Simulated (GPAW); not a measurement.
# Pt (P6_3/mmc) in GPAW: notebook, part 2 of 2

GPAW 26.7.0. Earlier steps stand in the parts before.

**3. Relaxation of cell and atoms, PBEsol+D3**

Contents of run.py:

```python
from ase import Atoms
from ase.calculators.mixing import SumCalculator
from ase.filters import FrechetCellFilter
from ase.io import write
from ase.optimize import BFGS
from dftd3.ase import DFTD3
from gpaw import GPAW, PW, setup_paths

setup_paths.insert(0, '.')

atoms = Atoms(['Pt', 'Pt'],
              cell=[[2.7606656158, 0.0, 0.0],
                    [-1.3803328079, 2.3908065546, 0.0],
                    [0.0, 0.0, 4.792134]],
              scaled_positions=[[0.3333333333, 0.6666666667, 0.25],
                                [0.6666666667, 0.3333333333, 0.75]],
              pbc=True)

calc = GPAW(mode=PW(600),
            xc='PBEsol',
            kpts={'size': (8, 8, 4), 'gamma': True},
            occupations={'name': 'fermi-dirac', 'width': 0.05},
            nbands=29,
            convergence={'density': 1e-05, 'forces': 0.0001},
            maxiter=150,
            txt='gpaw.txt')
atoms.calc = SumCalculator([calc, DFTD3(method='pbesol', damping='d3zero')])
opt = BFGS(FrechetCellFilter(atoms), trajectory='relax.traj', logfile='-')
done = opt.run(fmax=0.02, steps=60)
calc.write('gs.gpw')
write('result.traj', atoms)
print('Converged:', done)
print('Cell:', atoms.cell.cellpar().round(4))
print('Volume:', round(atoms.get_volume(), 4))
print(atoms.get_scaled_positions().round(5))
```

Potentials or basis: PAW data sets generated in the run's folder for this functional, pw.

Command:

```sh
gpaw-setup -f PBEsol Pt
OMP_NUM_THREADS=1 python run.py
```

gpaw.txt:

```text
__  _  _
 | _ |_)|_||  |
 |__||  | ||/\| - 26.7.0

Input parameters:
  mode=PW(ecut=600.0),
  convergence={'density': 1e-05, 'forces': 0.0001},
  kpts=MonkhorstPack(size=(8, 8, 4), gamma=True),
  maxiter=150,
  nbands=29,
  occupations=Occupations(name='fermi-dirac', width=0.05),
  xc=XC(name='PBEsol')

Diagonalizing LCAO Hamiltonian
Converting LCAO to pw mode

          Pt

        Pt

Atoms  # Å, Bohr magnetons
|   | symbol |         x |        y |        z |    initial magnetic moments |
|---|--------|-----------|----------|----------|-----------------------------|
| 0 |     Pt | -0.000000 | 1.593871 | 1.198033 | ( 0.0000,  0.0000,  0.0000) |
| 1 |     Pt |  1.380333 | 0.796936 | 3.594100 | ( 0.0000,  0.0000,  0.0000) |

Unit cell  # Å
| periodic |         x |        y |        z |  lengths |     angles |
|----------|-----------|----------|----------|----------|------------|
|      yes |  2.760666 | 0.000000 | 0.000000 | 2.760666 |  90.000000 |
|      yes | -1.380333 | 2.390807 | 0.000000 | 2.760666 |  90.000000 |
|      yes |  0.000000 | 0.000000 | 4.792134 | 4.792134 | 120.000000 |

Number of symmetries: 12
Symmetry operations  # r_c * U_cc + t_c -> r_c
|    | kind |            matrix            |
|----|------|------------------------------|
|  0 |  σ   |  1, 1, 0,  0,-1, 0,  0, 0, 1 |
|  1 |  S6  |  1, 1, 0, -1, 0, 0,  0, 0,-1 |
|  2 |  E   |  1, 0, 0,  0, 1, 0,  0, 0, 1 |
|  3 |  C2  |  1, 0, 0, -1,-1, 0,  0, 0,-1 |
|  4 |  C2  |  0, 1, 0,  1, 0, 0,  0, 0,-1 |
|  5 |  C3  |  0, 1, 0, -1,-1, 0,  0, 0, 1 |
|  6 |  S6  |  0,-1, 0,  1, 1, 0,  0, 0,-1 |
|  7 |  σ   |  0,-1, 0, -1, 0, 0,  0, 0, 1 |
|  8 |  σ   | -1, 0, 0,  1, 1, 0,  0, 0, 1 |
|  9 |  i   | -1, 0, 0,  0,-1, 0,  0, 0,-1 |
| 10 |  C3  | -1,-1, 0,  1, 0, 0,  0, 0, 1 |
| 11 |  C2  | -1,-1, 0,  0, 1, 0,  0, 0,-1 |
[... 148 lines left out ...]
|         10 |         7.623 |     2.000 |
|         11 |         7.985 |     2.000 |
|         12 |         7.985 |     2.000 |
|         13 |         9.223 |     2.000 |
|         14 |         9.223 |     2.000 |
|         15 |        10.266 |     2.000 |
[... 8 lines left out ...]
|         24 |        33.917 |     0.000 |
|         25 |        33.917 |     0.000 |
|        ... |               |           |
|         28 |        35.777 |     0.000 |

No gap
No difference between direct/indirect transitions

Stress tensor  # eV/Ang^3
|         x |         y |        z |
|-----------|-----------|----------|
|  0.059628 | -0.000000 | 0.000000 |
| -0.000000 |  0.059628 | 0.000000 |
|  0.000000 |  0.000000 | 0.078327 |

Forces  # eV/Ang
|       x |        y |        z |
|---------|----------|----------|
| 0.00000 | -0.00000 |  0.00000 |  # Pt   0
| 0.00000 |  0.00000 | -0.00000 |  # Pt   1

Interpolating wave functions to new cell

          Pt

        Pt

Atoms  # Å, Bohr magnetons
|   | symbol |         x |        y |        z |    initial magnetic moments |
|---|--------|-----------|----------|----------|-----------------------------|
| 0 |     Pt | -0.000000 | 1.575065 | 1.181962 | ( 0.0000,  0.0000,  0.0000) |
| 1 |     Pt |  1.364046 | 0.787532 | 3.545885 | ( 0.0000,  0.0000,  0.0000) |

Unit cell  # Å
| periodic |         x |         y |         z |  lengths |     angles |
|----------|-----------|-----------|-----------|----------|------------|
|      yes |  2.728092 | -0.000000 |  0.000000 | 2.728092 |  90.000000 |
|      yes | -1.364046 |  2.362597 | -0.000000 | 2.728092 |  90.000000 |
|      yes |  0.000000 | -0.000000 |  4.727847 | 4.727847 | 120.000000 |
[... 401 lines left out ...]
No gap
No difference between direct/indirect transitions

Stress tensor  # eV/Ang^3
|         x |         y |         z |
|-----------|-----------|-----------|
| -0.074594 | -0.000000 | -0.000000 |
| -0.000000 | -0.074594 | -0.000000 |
|  0.000000 | -0.000000 | -0.041747 |

Forces  # eV/Ang
|        x |       y |        z |
|----------|---------|----------|
|  0.00000 | 0.00000 | -0.00002 |  # Pt   0
| -0.00000 | 0.00000 |  0.00002 |  # Pt   1

Interpolating wave functions to new cell

          Pt

        Pt

Atoms  # Å, Bohr magnetons
|   | symbol |         x |        y |        z |    initial magnetic moments |
|---|--------|-----------|----------|----------|-----------------------------|
| 0 |     Pt | -0.000000 | 1.560496 | 1.162241 | ( 0.0000,  0.0000,  0.0000) |
| 1 |     Pt |  1.351430 | 0.780248 | 3.486722 | ( 0.0000,  0.0000,  0.0000) |

Unit cell  # Å
| periodic |         x |         y |        z |  lengths |     angles |
|----------|-----------|-----------|----------|----------|------------|
|      yes |  2.702859 | -0.000000 | 0.000000 | 2.702859 |  90.000000 |
|      yes | -1.351430 |  2.340745 | 0.000000 | 2.702859 |  90.000000 |
|      yes |  0.000000 |  0.000000 | 4.648963 | 4.648963 | 120.000000 |

Number of symmetries: 12
Symmetry operations  # r_c * U_cc + t_c -> r_c
|    | kind |            matrix            |
|----|------|------------------------------|
|  0 |  σ   |  1, 1, 0,  0,-1, 0,  0, 0, 1 |
|  1 |  S6  |  1, 1, 0, -1, 0, 0,  0, 0,-1 |
|  2 |  E   |  1, 0, 0,  0, 1, 0,  0, 0, 1 |
|  3 |  C2  |  1, 0, 0, -1,-1, 0,  0, 0,-1 |
|  4 |  C2  |  0, 1, 0,  1, 0, 0,  0, 0,-1 |
|  5 |  C3  |  0, 1, 0, -1,-1, 0,  0, 0, 1 |
|  6 |  S6  |  0,-1, 0,  1, 1, 0,  0, 0,-1 |
|  7 |  σ   |  0,-1, 0, -1, 0, 0,  0, 0, 1 |
|  8 |  σ   | -1, 0, 0,  1, 1, 0,  0, 0, 1 |
|  9 |  i   | -1, 0, 0,  0,-1, 0,  0, 0,-1 |
| 10 |  C3  | -1,-1, 0,  1, 0, 0,  0, 0, 1 |
| 11 |  C2  | -1,-1, 0,  0, 1, 0,  0, 0,-1 |
[... 182 lines left out ...]
          Pt

        Pt

Atoms  # Å, Bohr magnetons
|   | symbol |         x |        y |        z |    initial magnetic moments |
|---|--------|-----------|----------|----------|-----------------------------|
| 0 |     Pt | -0.000000 | 1.565297 | 1.158024 | ( 0.0000,  0.0000,  0.0000) |
| 1 |     Pt |  1.355587 | 0.782649 | 3.474078 | ( 0.0000,  0.0000,  0.0000) |

Unit cell  # Å
| periodic |         x |         y |        z |  lengths |     angles |
|----------|-----------|-----------|----------|----------|------------|
|      yes |  2.711174 | -0.000000 | 0.000000 | 2.711174 |  90.000000 |
|      yes | -1.355587 |  2.347946 | 0.000000 | 2.711174 |  90.000000 |
|      yes |  0.000000 |  0.000000 | 4.632102 | 4.632102 | 120.000000 |

Number of symmetries: 12
Symmetry operations  # r_c * U_cc + t_c -> r_c
|    | kind |            matrix            |
|----|------|------------------------------|
|  0 |  σ   |  1, 1, 0,  0,-1, 0,  0, 0, 1 |
|  1 |  S6  |  1, 1, 0, -1, 0, 0,  0, 0,-1 |
|  2 |  E   |  1, 0, 0,  0, 1, 0,  0, 0, 1 |
|  3 |  C2  |  1, 0, 0, -1,-1, 0,  0, 0,-1 |
|  4 |  C2  |  0, 1, 0,  1, 0, 0,  0, 0,-1 |
|  5 |  C3  |  0, 1, 0, -1,-1, 0,  0, 0, 1 |
|  6 |  S6  |  0,-1, 0,  1, 1, 0,  0, 0,-1 |
|  7 |  σ   |  0,-1, 0, -1, 0, 0,  0, 0, 1 |
|  8 |  σ   | -1, 0, 0,  1, 1, 0,  0, 0, 1 |
|  9 |  i   | -1, 0, 0,  0,-1, 0,  0, 0,-1 |
| 10 |  C3  | -1,-1, 0,  1, 0, 0,  0, 0, 1 |
| 11 |  C2  | -1,-1, 0,  0, 1, 0,  0, 0,-1 |
[... 602 lines left out ...]
Stress tensor  # eV/Ang^3
|         x |         y |         z |
|-----------|-----------|-----------|
| -0.053181 | -0.000000 |  0.000000 |
| -0.000000 | -0.053181 | -0.000000 |
|  0.000000 | -0.000000 | -0.049909 |

Forces  # eV/Ang
|        x |        y |        z |
|----------|----------|----------|
| -0.00000 |  0.00000 |  0.00001 |  # Pt   0
|  0.00000 | -0.00000 | -0.00001 |  # Pt   1

# Writing to gs.gpw (mode='')
```

What came out:

```
Free energy                            : -15.7138 eV
Relaxed volume                         : 14.71 Å³/atom
Relaxed cell                           : a = 2.717 Å, b = 2.717 Å, c = 4.603 Å, α = 90.00°, β = 90.00°, γ = 120.00°
Space group after relaxing (to 0.05 Å) : P6_3/mmc (No. 194)
Energy gained by relaxing              : 69.0 meV/atom
Ionic steps                            : 7
Pressure after relaxing                : -0.1 GPa
Band gap on the k mesh                 : none (metal or under the smearing width)
Dispersion energy per atom             : -0.642 eV
```

The path:
```csv
step,energy change (eV),largest force (eV/Å),pressure (GPa),volume (Å³)
1,0.0000,0.0000,-17.61,31.63
2,-0.0997,0.0000,-9.31,30.47
3,-0.1331,0.0000,1.60,29.29
4,-0.1349,0.0000,0.25,29.41
5,-0.1369,0.0000,-0.67,29.49
6,-0.1378,0.0000,-0.51,29.46
7,-0.1379,0.0000,-0.12,29.42
```

Final structure:
```
Pt
1.0
     2.71659    0.00000    0.00000
    -1.35830    2.35264    0.00000
     0.00000    0.00000    4.60298
Pt
2
Direct
  0.33333 0.66667 0.25000
  0.66667 0.33333 0.75000
```

Levels at points of the mesh, in eV from the Fermi level:
```tsv
k point	band 14	band 15	band 16	band 17	band 18	band 19
(0.00, 0.00, 0.00)	-2.17	-2.17	-0.85	-0.24	-0.24	5.57
(0.00, 0.00, 0.50)	-3.78	-0.89	-0.89	-0.89	-0.89	13.02
(0.50, 0.50, 0.00)	0.12	0.26	0.52	2.40	3.97	7.80
(0.50, 0.50, 0.50)	-1.00	0.41	0.41	1.71	1.71	7.01
```

Caveat: the real-space grid changes only in steps as the cell moves; pairwise dispersion overbinds metals, which lowers pressure and volume. Spin-orbit coupling is left out, which matters for the levels of Pt.

**4. Relaxation of cell and atoms, PBEsol+D3(BJ)**

run.py, as its differences from that of step 3:

```diff
@@ -26,3 +26,3 @@
             txt='gpaw.txt')
-atoms.calc = SumCalculator([calc, DFTD3(method='pbesol', damping='d3zero')])
+atoms.calc = SumCalculator([calc, DFTD3(method='pbesol', damping='d3bj')])
 opt = BFGS(FrechetCellFilter(atoms), trajectory='relax.traj', logfile='-')
```

Potentials or basis: PAW data sets generated in the run's folder for this functional, pw.

Command:

```sh
gpaw-setup -f PBEsol Pt
OMP_NUM_THREADS=1 python run.py
```

gpaw.txt:

```text
__  _  _
 | _ |_)|_||  |
 |__||  | ||/\| - 26.7.0

Input parameters:
  mode=PW(ecut=600.0),
  convergence={'density': 1e-05, 'forces': 0.0001},
  kpts=MonkhorstPack(size=(8, 8, 4), gamma=True),
  maxiter=150,
  nbands=29,
  occupations=Occupations(name='fermi-dirac', width=0.05),
  xc=XC(name='PBEsol')

Diagonalizing LCAO Hamiltonian
Converting LCAO to pw mode

          Pt

        Pt

Atoms  # Å, Bohr magnetons
|   | symbol |         x |        y |        z |    initial magnetic moments |
|---|--------|-----------|----------|----------|-----------------------------|
| 0 |     Pt | -0.000000 | 1.593871 | 1.198033 | ( 0.0000,  0.0000,  0.0000) |
| 1 |     Pt |  1.380333 | 0.796936 | 3.594100 | ( 0.0000,  0.0000,  0.0000) |
[... 191 lines left out ...]
No gap
No difference between direct/indirect transitions

Stress tensor  # eV/Ang^3
|         x |         y |        z |
|-----------|-----------|----------|
|  0.059628 | -0.000000 | 0.000000 |
| -0.000000 |  0.059628 | 0.000000 |
|  0.000000 |  0.000000 | 0.078327 |

Forces  # eV/Ang
|       x |        y |        z |
|---------|----------|----------|
| 0.00000 | -0.00000 |  0.00000 |  # Pt   0
| 0.00000 |  0.00000 | -0.00000 |  # Pt   1

Interpolating wave functions to new cell

          Pt
[... 198 lines left out ...]
No gap
No difference between direct/indirect transitions

Stress tensor  # eV/Ang^3
|         x |         y |        z |
|-----------|-----------|----------|
| -0.000485 |  0.000000 | 0.000000 |
|  0.000000 | -0.000485 | 0.000000 |
|  0.000000 |  0.000000 | 0.026851 |

Forces  # eV/Ang
|        x |        y |        z |
|----------|----------|----------|
|  0.00000 | -0.00000 | -0.00001 |  # Pt   0
| -0.00000 |  0.00000 |  0.00001 |  # Pt   1
[... 206 lines left out ...]
Stress tensor  # eV/Ang^3
|         x |         y |         z |
|-----------|-----------|-----------|
| -0.073198 |  0.000000 | -0.000000 |
|  0.000000 | -0.073198 |  0.000000 |
| -0.000000 |  0.000000 | -0.042825 |

Forces  # eV/Ang
|        x |       y |        z |
|----------|---------|----------|
|  0.00000 | 0.00000 | -0.00001 |  # Pt   0
| -0.00000 | 0.00000 |  0.00001 |  # Pt   1

Interpolating wave functions to new cell

          Pt
[... 200 lines left out ...]
Stress tensor  # eV/Ang^3
|         x |         y |         z |
|-----------|-----------|-----------|
| -0.063278 |  0.000000 | -0.000000 |
|  0.000000 | -0.063278 | -0.000000 |
| -0.000000 | -0.000000 | -0.038463 |

Forces  # eV/Ang
|       x |        y |        z |
|---------|----------|----------|
| 0.00000 | -0.00000 | -0.00003 |  # Pt   0
| 0.00000 |  0.00000 |  0.00003 |  # Pt   1

Interpolating wave functions to new cell

          Pt
[... 638 lines left out ...]
Forces  # eV/Ang
|        x |        y |        z |
|----------|----------|----------|
|  0.00000 |  0.00000 | -0.00004 |  # Pt   0
| -0.00000 | -0.00000 |  0.00004 |  # Pt   1

# Writing to gs.gpw (mode='')
```

stdout:

```text
Step          Energy          fmax
BFGS:    0      -15.807615        1.964669
BFGS:    1      -15.909951        1.161188
BFGS:    2      -15.943547        0.295719
BFGS:    3      -15.945601        0.211857
BFGS:    4      -15.948409        0.158739
BFGS:    5      -15.949012        0.047354
BFGS:    6      -15.949053        0.007003
Converged: True
Cell: [  2.7185   2.7185   4.5956  90.      90.     120.    ]
Volume: 29.4128
[[0.33333 0.66667 0.25   ]
 [0.66667 0.33333 0.75   ]]
```

What came out:

| Property | Result |
| --- | --- |
| Free energy | -15.9648 eV |
| Relaxed volume | 14.71 Å³/atom |
| Relaxed cell | a = 2.719 Å, b = 2.719 Å, c = 4.596 Å, α = 90.00°, β = 90.00°, γ = 120.00° |
| Space group after relaxing (to 0.05 Å) | P6_3/mmc (No. 194) |
| Energy gained by relaxing | 70.7 meV/atom |
| Ionic steps | 7 |
| Pressure after relaxing | -0.1 GPa |
| Band gap on the k mesh | none (metal or under the smearing width) |
| Dispersion energy per atom | -0.767 eV |

Step by step:
| step | energy change (eV) | largest force (eV/Å) | pressure (GPa) | volume (Å³) |
| --- | --- | --- | --- | --- |
| 1 | 0.0000 | 0.0000 | -17.87 | 31.63 |
| 2 | -0.1023 | 0.0000 | -9.26 | 30.46 |
| 3 | -0.1359 | 0.0000 | 1.60 | 29.29 |
| 4 | -0.1380 | 0.0000 | 0.37 | 29.40 |
| 5 | -0.1408 | 0.0000 | -0.68 | 29.48 |
| 6 | -0.1414 | 0.0000 | -0.38 | 29.44 |
| 7 | -0.1414 | 0.0000 | -0.07 | 29.41 |

Final structure:
```
Pt
1.0
     2.71851    0.00000    0.00000
    -1.35926    2.35430    0.00000
     0.00000    0.00000    4.59561
Pt
2
Direct
  0.33333 0.66667 0.25000
  0.66667 0.33333 0.75000
```

Levels at points of the mesh, in eV from the Fermi level:
| k point | band 12 | band 13 | band 14 | band 15 | band 16 | band 17 | band 18 | band 19 | band 20 | band 21 |
| --- | --- | --- | --- | --- | --- | --- | --- | --- | --- | --- |
| (0.00, 0.00, 0.00) | -3.30 | -3.30 | -2.19 | -2.19 | -0.83 | -0.25 | -0.25 | 5.60 | 15.24 | 16.52 |
| (0.00, 0.00, 0.50) | -3.79 | -3.79 | -3.79 | -0.90 | -0.90 | -0.90 | -0.90 | 13.07 | 13.07 | 15.90 |
| (0.50, 0.50, 0.00) | -3.16 | -3.02 | 0.13 | 0.25 | 0.51 | 2.39 | 3.96 | 7.81 | 9.44 | 10.42 |
| (0.50, 0.50, 0.50) | -2.11 | -1.01 | -1.01 | 0.40 | 0.40 | 1.71 | 1.71 | 7.00 | 7.00 | 15.05 |

Caveat: the real-space grid changes only in steps as the cell moves; pairwise dispersion overbinds metals, which lowers pressure and volume. The run has no spin-orbit coupling, so splittings on Pt are missing.

**5. Summary**

| level | gap on the mesh (eV) | pressure (GPa) | relaxed volume (Å³/atom) |
| --- | --- | --- | --- |
| PBEsol | none | 0.0 | 15.12 |
| PBEsol+D3 | none | -0.1 | 14.71 |
| PBEsol+D3(BJ) | none | -0.1 | 14.71 |

Alike in all rows: task relaxation of cell and atoms; potentials or basis PAW data sets generated in the run's folder for this functional, pw; no spin polarisation; cell relaxed; k mesh 8 × 8 × 4; cutoff (eV) 600; smearing fermi-dirac 0.05 eV.

Caveats: the real-space grid changes only in steps as the cell moves; pairwise dispersion overbinds metals, which lowers pressure and volume (some runs).

Absolute energies hang on the potentials; compare differences alone.
